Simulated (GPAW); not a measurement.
TiC:

```
CELL_PARAMETERS angstrom
0.00000 2.16572 2.16572
2.16572 0.00000 2.16572
2.16572 2.16572 0.00000
ATOMIC_POSITIONS crystal
Ti 0.00000 0.00000 0.00000
C 0.50000 0.50000 0.50000
```

The cell is a database's computed one.

- Program: GPAW 26.7.0
- Task: relaxation of cell and atoms
- Functional: RPBE
- Dispersion: D3(BJ)
- Potentials or basis: the program's PAW data sets (release 1.2.1) made for this functional
- Cutoff: 800 eV
- Basis: pw
- k mesh: 11 × 11 × 11
- Occupations: fermi-dirac, width 0.05 eV
- Spin: no spin polarisation

At the start: pressure -34.7 GPa; volume 10.16 Å³/atom.

How do energy, volume and symmetry change on relaxing?

Over 5 steps the energy falls by 144.4 meV/atom and the volume is 8.92 Å³/atom (-12.2 %); space group Fm-3m (No. 225, to 0.05 Å).

Step by step:
```csv
step,energy change (eV),largest force (eV/Å),pressure (GPa),volume (Å³)
1,0.0000,0.0000,-34.73,20.32
2,-0.1706,0.0000,-24.26,19.38
3,-0.2854,0.0000,4.10,17.64
4,-0.2889,0.0000,-0.32,17.86
5,-0.2889,0.0000,0.00,17.84
```

Final structure:
```
Ti C
1.0
     0.00000    2.07408    2.07408
     2.07408    0.00000    2.07408
     2.07408    2.07408    0.00000
Ti C
1 1
Direct
  0.00000 0.00000 0.00000
  0.50000 0.50000 0.50000
```

Caveat: the real-space grid changes only in steps as the cell moves; pairwise dispersion overbinds metals, which lowers pressure and volume.

Time and hardware: the RPBE+D3(BJ) cell relaxation behind this (2 atoms in its input) took 68 s of wall time on one thread of Arm Neoverse V2. The host was shared with other jobs.
